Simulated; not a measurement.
Crystal: BeNi.

```
Ni Be
1.0
     2.58700    0.00000    0.00000
     0.00000    2.58700    0.00000
     0.00000    0.00000    2.58700
Ni Be
1 1
Direct
  0.50000 0.50000 0.50000
  0.00000 0.00000 0.00000
```

The cell comes from a database or a generator and needn't be the stable form of this composition.

- Program: an electronic-structure code
- Task: single point
- Functional: PBEsol
- Potentials or basis: built-in PAW
- Cutoff: 420 eV (not typed: the program's choice for these potentials)
- k mesh: 10 × 10 × 10
- Occupations: fermi-dirac, width 0.05 eV
- Spin: collinear spin, ferromagnetic start
- Starting moments: [1.0, 0.0] μB

On this cell: pressure -0.6 GPa; largest force zero by symmetry; net moment 0.00 μB per cell; band gap on the k mesh none (metal or under the smearing width).

The same run follows on a disturbed copy (atoms moved at random, drawn with an rms of 0.05 Å):

```
CELL_PARAMETERS angstrom
2.58700 0.00000 0.00000
0.00000 2.58700 0.00000
0.00000 0.00000 2.58700
ATOMIC_POSITIONS crystal
Ni 0.50299 0.51025 0.51094
Be 0.01814 0.01334 0.98009
```

What does the disturbed cell give?

The energy (extrapolated to zero smearing) moves by +14.2 meV/atom; pressure 0.0 GPa; largest force 0.636 eV/Å; net moment 0.00 μB per cell; band gap on the k mesh none (metal or under the smearing width).

Forces in eV/Å, atoms in the order of the input:
```
Ni   0.283  0.058 -0.567
Be  -0.283 -0.058  0.567
```

Stress tensor (GPa, compression positive):
```
 0.14  0.06 -0.57
 0.06  0.31 -0.12
-0.57 -0.12 -0.40
```

Caveats: the PAW data sets come from PBE, with cores solved anew for the run's functional, which leaves a small shift of forces and pressure; the starting moments weren't kept.

Timing: of two timed runs behind this (PBEsol single point; inputs of 2 atoms), the shorter took 2 s of wall time and the longer 19 s, on 2 threads of Arm Neoverse V2. Launch command: `dft run input.yaml --threads 2 --pin off --max-ram 5632MiB --backend cpu --events-out ev --progress --plain --runs-dir out`. The hosts were shared, so the times are rough. The program was a development build.
